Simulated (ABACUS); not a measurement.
Cu2O (Cuprite):

```
CELL_PARAMETERS angstrom
4.26000 0.00000 0.00000
0.00000 4.26000 0.00000
0.00000 0.00000 4.26000
ATOMIC_POSITIONS crystal
Cu 0.75000 0.25000 0.75000
Cu 0.75000 0.75000 0.25000
Cu 0.25000 0.75000 0.75000
Cu 0.25000 0.25000 0.25000
O 0.50000 0.50000 0.50000
O 0.00000 0.00000 0.00000
```

| Property | Result |
| --- | --- |
| Program | ABACUS 3.10.1 |
| Task | single point |
| Functional | PBE |
| Potentials or basis | PseudoDojo NC SR 0.4.1 PBE standard |
| Cutoff | 1252 eV |
| Density cutoff | 5007 eV |
| Basis | plane waves |
| k mesh | 6 × 6 × 6 |
| Occupations | fermi-dirac, width 0.05 eV |
| Spin | no spin polarisation |

On this cell: largest force zero by symmetry; band gap on the k mesh 0.50 eV, direct.

The same run follows on a disturbed copy (atoms moved at random, drawn with an rms of 0.05 Å):

```
Cu O
1.0
     4.26000    0.00000    0.00000
     0.00000    4.26000    0.00000
     0.00000    0.00000    4.26000
Cu O
4 2
Cartesian
  3.1914 1.0158 3.1569
  3.1946 3.1773 1.0081
  1.0411 3.2143 3.2195
  1.0875 1.0856 1.0591
  2.1162 2.1641 2.1498
  -0.0054 0.0107 -0.0014
```

Problem. What changes?

Solution. The energy moves by +5.3 meV/atom; largest force 0.572 eV/Å; band gap on the k mesh 0.49 eV, direct.

Forces on the atoms (eV/Å):
```
Cu  -0.276  0.383 -0.181
Cu  -0.319 -0.217  0.422
Cu   0.305 -0.241 -0.259
Cu  -0.148 -0.046 -0.037
O    0.296 -0.154 -0.159
O    0.143  0.275  0.214
```

A k mesh can miss the band edges.

Time and hardware: of two timed runs behind this (PBE single point; inputs of 6 atoms), the shorter needed 33 s of wall time and the longer 3.9 min, on 4 MPI ranks of Intel Xeon Platinum 8488C (Sapphire Rapids). Launch command: `OMP_NUM_THREADS=1 mpirun -np 4 abacus > log`. The hosts were shared, so the times are rough.
